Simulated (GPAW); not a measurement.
TiSe2:

```xyz
3
Lattice="3.5360 0.0000 0.0000 -1.7680 3.0623 0.0000 0.0000 0.0000 6.0040" Properties=species:S:1:pos:R:3 pbc="T T T"
Se    1.7680    1.0208    4.4718
Se    0.0000    2.0415    1.5322
Ti    0.0000    0.0000    0.0000
```

| Quantity | Value |
| --- | --- |
| Program | GPAW 26.7.0 |
| Task | relaxation of cell and atoms |
| Functional | revPBE |
| Dispersion | D4 |
| Potentials or basis | the program's PAW data sets (release 1.2.1) made for this functional |
| Cutoff | 600 eV |
| Basis | pw |
| k mesh | 6 × 6 × 3 |
| Occupations | fermi-dirac, width 0.05 eV |
| Spin | no spin polarisation |

At the start: pressure -1.2 GPa; volume 21.67 Å³/atom.

How do energy, volume and symmetry change on relaxing?

Over 9 steps the energy falls by 5.3 meV/atom and the volume is 20.64 Å³/atom (-4.8 %); space group P-3m1 (No. 164, to 0.05 Å).

The path:
| step | energy change (eV) | largest force (eV/Å) | pressure (GPa) | volume (Å³) |
| --- | --- | --- | --- | --- |
| 1 | 0.0000 | 0.1782 | -1.24 | 65.01 |
| 2 | -0.0023 | 0.1664 | -1.17 | 64.86 |
| 3 | -0.0144 | 0.0008 | -0.16 | 62.78 |
| 4 | -0.0148 | 0.0155 | -0.18 | 62.85 |
| 5 | -0.0153 | 0.0425 | -0.15 | 62.87 |
| 6 | -0.0158 | 0.0759 | -0.01 | 62.70 |
| 7 | -0.0160 | 0.0885 | 0.19 | 62.35 |
| 8 | -0.0159 | 0.0669 | 0.28 | 62.03 |
| 9 | -0.0159 | 0.0317 | 0.21 | 61.92 |

Final structure:
```
Se Ti
1.0
     3.48491    0.00000    0.00000
    -1.74245    3.01802    0.00000
     0.00000    0.00000    5.88707
Se Ti
2 1
Direct
  0.66667 0.33333 0.73578
  0.33333 0.66667 0.26422
  0.00000 0.00000 0.00000
```

Caveat: the real-space grid changes only in steps as the cell moves.

The revPBE+D4 cell relaxation behind this (3 atoms in its input) took 3.6 min on one thread of Intel Xeon Platinum 8259CL (Skylake/Cascade Lake). The host was shared with other jobs.
